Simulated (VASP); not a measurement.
Set up this calculation in VASP 6.6.1, as the native input.

```
Task                            : G0W0 quasiparticle levels
Functional                      : LDA
Potentials or basis             : VASP PAW LDA potentials, release 64 (Tl_d_GW, Cl_GW)
Cutoff                          : 450 eV
k mesh                          : 4 × 4 × 4
Occupations                     : gaussian, width 0.01 eV
Spin                            : no spin polarisation
Cutoff of the response function : 120
Frequency points                : 48
Empty bands                     : 295
GW scheme                       : G0W0
GW iterations                   : 1
Valence bands in the BSE        : 3
Conduction bands in the BSE     : 4
Further INCAR settings          : ALGO = BSE; EDIFF = 1e-08; NBANDS = 306
```

Crystal: TlCl.

```
Tl Cl
1.0
     0.00000    3.21955    3.21955
     3.21955    0.00000    3.21955
     3.21955    3.21955    0.00000
Tl Cl
1 1
Direct
  0.00000 0.00000 0.00000
  0.50000 0.50000 0.50000
```

The cell comes from a database or a generator and needn't be the stable form of this composition.

These files were run (other wordings do the same):

POSCAR

```
TlCl
1.0
    0.0000000000      3.2195507644      3.2195507644
    3.2195507644      0.0000000000      3.2195507644
    3.2195507644      3.2195507644      0.0000000000
Tl Cl
1 1
Direct
    0.0000000000      0.0000000000      0.0000000000
    0.5000000000      0.5000000000      0.5000000000
```

INCAR.step1

```
SYSTEM = TlCl
  PREC = Accurate
  ENCUT = 450
  EDIFF = 1E-8
  ISMEAR = 0
  SIGMA = 0.01
  LREAL = .FALSE.
  LASPH = .TRUE.
  NELM = 80
  ALGO = Fast
  LWAVE = .TRUE.
  LCHARG = .FALSE.
  GGA = CA
```

INCAR.step2

```
SYSTEM = TlCl
  PREC = Accurate
  ENCUT = 450
  EDIFF = 1E-8
  ISMEAR = 0
  SIGMA = 0.01
  LREAL = .FALSE.
  LASPH = .TRUE.
  NELM = 1
  ALGO = Exact
  LWAVE = .TRUE.
  LCHARG = .FALSE.
  GGA = CA
  NBANDS = 306
  LOPTICS = .TRUE.
  ISTART = 1
```

INCAR.step3

```
SYSTEM = TlCl
  PREC = Accurate
  ENCUT = 450
  EDIFF = 1E-8
  ISMEAR = 0
  SIGMA = 0.01
  LREAL = .FALSE.
  LASPH = .TRUE.
  ALGO = EVGW0
  LWAVE = .TRUE.
  LCHARG = .FALSE.
  GGA = CA
  NELMGW = 1
  NBANDS = 306
  ENCUTGW = 120
  NOMEGA = 48
  PRECFOCK = Fast
  ISTART = 1
  NBANDSGW = 19
```

INCAR.step4

```
SYSTEM = TlCl
  PREC = Accurate
  ENCUT = 450
  EDIFF = 1E-8
  ISMEAR = 0
  SIGMA = 0.01
  LREAL = .FALSE.
  LASPH = .TRUE.
  ALGO = BSE
  LWAVE = .FALSE.
  LCHARG = .FALSE.
  GGA = CA
  NBANDS = 306
  ENCUTGW = 120
  NBANDSO = 3
  NBANDSV = 4
  ANTIRES = 0
  OMEGAMAX = 20
  PRECFOCK = Fast
  ISTART = 1
  NBSEEIG = 10
```

KPOINTS

```
regular mesh
0
G
  4 4 4
  0 0 0
```

Potentials or basis: VASP PAW LDA potentials, release 64 (Tl_d_GW, Cl_GW).

Run with:

```sh
$ cat potpaw_LDA.64/Tl_d_GW/POTCAR potpaw_LDA.64/Cl_GW/POTCAR > POTCAR
$ cp INCAR.step1 INCAR
$ mpirun -np 1 vasp_std > vasp.out
$ cp INCAR.step2 INCAR
$ mpirun -np 1 vasp_std > vasp.out
$ cp INCAR.step3 INCAR
$ mpirun -np 1 vasp_std > vasp.out
$ cp INCAR.step4 INCAR
$ mpirun -np 1 vasp_std > vasp.out
```

It gave:

```
Band gap on the k mesh, mean-field level : 2.14 eV, direct
Quasiparticle gap                        : 4.28 eV
Least direct quasiparticle gap           : 4.28 eV
```

Caveat: the k mesh is coarse (spacing up to 0.42 Å⁻¹), so the values aren't converged; bands, screening cutoff and mesh are small and nothing is extrapolated, so the quasiparticle values aren't converged; spin-orbit coupling is left out, which as a rule narrows the gap of such compounds by several tenths of an eV.

Run time: 8.5 min on 1 thread of AMD EPYC 9R45 (Zen 5), with other jobs on the host, peak memory 0.72 GiB.
